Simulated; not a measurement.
## YAlSi: enthalpy under pressure, worked through

Computed with an electronic-structure code, DFT PBEsol, scalar-relativistic, plane waves, PAW. Settings: 420 eV cutoff, 10×10×6 k-mesh, Gaussian smearing of 0.10 eV, no spin polarisation.

Reference structure (relaxed):

```xyz
6
Lattice="1.9882 -5.0990 0.0000 1.9882 5.0990 0.0000 0.0000 0.0000 5.6705" Properties=species:S:1:pos:R:3 pbc="T T T"
Y     1.9882   -1.9920    4.2529
Y     1.9882    1.9920    1.4176
Al    0.0000    0.0000    2.8353
Al    0.0000    0.0000    0.0000
Si    1.9882    1.0095    4.2529
Si    1.9882   -1.0095    1.4176
```

Cell and atoms were relaxed at each target pressure within the start's symmetry (Cmcm), at zero temperature; other phases can be more stable under pressure. H = E + PV with P the target; E is the free energy at the smearing used, whose derivative the pressure is, per atom and counted from zero pressure. The mesh named is that at zero pressure; some other pressures ran on another.

```
P (GPa) V (Å³/atom) E − E0 (meV) H − H0 (meV)
      0       19.163           0.0           0.0
      1       18.960           0.6         119.0
      4       18.423           8.9         468.8
     12       17.280          64.5        1358.7
     25       15.956         214.3        2704.0
     50       14.279         596.9        5052.9
     90       12.598        1314.8        8391.4
```

Question: Thermodynamics gives dH/dP = V along a relaxed path. Integrate V over P by the trapezoid rule and compare with the computed enthalpies.

Answer: With 1 eV/Å³ = 160.22 GPa, each step adds the mean volume times ΔP / 160.22:
```tsv
P (GPa)	∫V dP (meV)	H − H0 (meV)	difference (meV)
1	119.0	119.0	0.0
4	469.0	468.8	0.1
12	1360.3	1358.7	1.6
25	2708.7	2704.0	4.7
50	5067.6	5052.9	14.7
90	8422.5	8391.4	31.2
```

V(P) curves upward, so the trapezoid rule runs high; integrating a smooth curve through the same points (P as a polynomial of degree 4 in ln V) puts that excess at about 31.4 meV at 90 GPa, against the 31.2 meV found.

Question: At 90 GPa, how much of the enthalpy change is stored energy and how much is the PV term?

Answer: E rises by 1315 meV/atom and PV is 90 × 12.598 / 160.22 = 7077 meV/atom, so PV makes 84 % of ΔH. So between rival structures at high pressure a small difference in volume can outweigh the difference in energy: 1 % of this volume is worth 70.8 meV/atom at this pressure.

Question: What bulk modulus do the lowest pressures give?

Answer: From the pressures that the runs reached, -1.00 GPa (19.368 Å³) and 1.00 GPa (18.960 Å³), B = −ΔP/Δln V = 2.00 / 0.0213 = 94 GPa, a mean over that range.

Run times: 8 of the runs behind this (inputs of 6 atoms) needed 25 s to 2.1 min of wall time each (median 70 s), on one thread of AMD EPYC 9R45 (Zen 5) or Arm Neoverse V2. For example: PBEsol cell relaxation, 25 s. Launch command: `dft run input.yaml --threads 1 --pin off --max-ram 2560MiB --backend cpu --events-out ev --progress --plain --runs-dir out`. The hosts were shared, and the program was a development build.
